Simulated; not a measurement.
**MoS$_{2}$: other elements on the same sites**

All numbers below come from an electronic-structure code, DFT PBE+D3(BJ), scalar-relativistic, plane waves, PAW. Settings: 420 eV cutoff, 12×12×4 k-mesh, Gaussian smearing of 0.02 eV, no spin polarisation.

The relaxed crystal:

```cif
data_structure
_symmetry_space_group_name_H-M 'P-3m1'
_symmetry_Int_Tables_number 164
_cell_length_a 3.1493
_cell_length_b 3.1493
_cell_length_c 12.0939
_cell_angle_alpha 90.000
_cell_angle_beta 90.000
_cell_angle_gamma 120.000
_cell_volume 103.88
loop_
_atom_site_label
_atom_site_type_symbol
_atom_site_symmetry_multiplicity
_atom_site_Wyckoff_symbol
_atom_site_fract_x
_atom_site_fract_y
_atom_site_fract_z
_atom_site_occupancy
Mo1 Mo 2 d 0.66667 0.33333 0.24978 1
S1 S 2 d 0.33333 0.66667 0.37926 1
S2 S 2 d 0.66667 0.33333 0.87969 1
```

Each substitution replaces an element on all its sites; cell and atoms are then relaxed within the symmetry of the start. The crystals needn't be the stable forms of their compositions. Mesh and smearing follow each crystal's size and gap, and all runs are without spin polarisation. Gaps are Kohn–Sham gaps over the whole zone.

Energies of formation count from the elements' standard states in the same functional (gases as molecules, bromine and mercury as crystals, carbon as graphite, phosphorus as black phosphorus), at zero temperature and without zero-point motion.

Spin-orbit coupling is left out, which matters for the bands and energies of heavy elements.

Question: Rank these by volume per atom, smallest first.
A. Te2Mo (S→Te)
B. WSe2 (Mo→W, S→Se)
C. TaS2 (Mo→Ta)
D. MoS2 (the start)
E. CrSe2 (Mo→Cr, S→Se)

Answer: D (17.31 Å³), E (18.15 Å³), C (18.94 Å³), B (19.85 Å³), A (24.14 Å³).

Question: Rank them by formation energy in this structure, most negative first.
A. Te2Mo (S→Te)
B. WSe2 (Mo→W, S→Se)
C. CrSe2 (Mo→Cr, S→Se)
D. MoS2 (the start)
E. TaS2 (Mo→Ta)

Answer: E (-1.101 eV/atom), D (-0.933 eV/atom), B (-0.561 eV/atom), C (-0.494 eV/atom), A (-0.263 eV/atom).

Question: Rank them by gap, widest first.
A. CrSe2 (Mo→Cr, S→Se)
B. WSe2 (Mo→W, S→Se)
C. Te2Mo (S→Te)
D. TaS2 (Mo→Ta)
E. MoS2 (the start)

Answer: B (0.87 eV), E (0.77 eV), C (0.59 eV), A (0.57 eV), D (metal).

Time and hardware: 9 of the runs behind this (inputs of 6 atoms) took 10 s to 2.1 min of wall time each (median 33 s), on one thread of AMD EPYC 9R45 (Zen 5) or Intel Xeon 6975P-C (Granite Rapids). Launch command: `dft run input.yaml --threads 1 --pin off --max-ram 2560MiB --backend cpu --events-out ev --progress --plain --runs-dir out`. The hosts were shared with other jobs. The program was a development build.
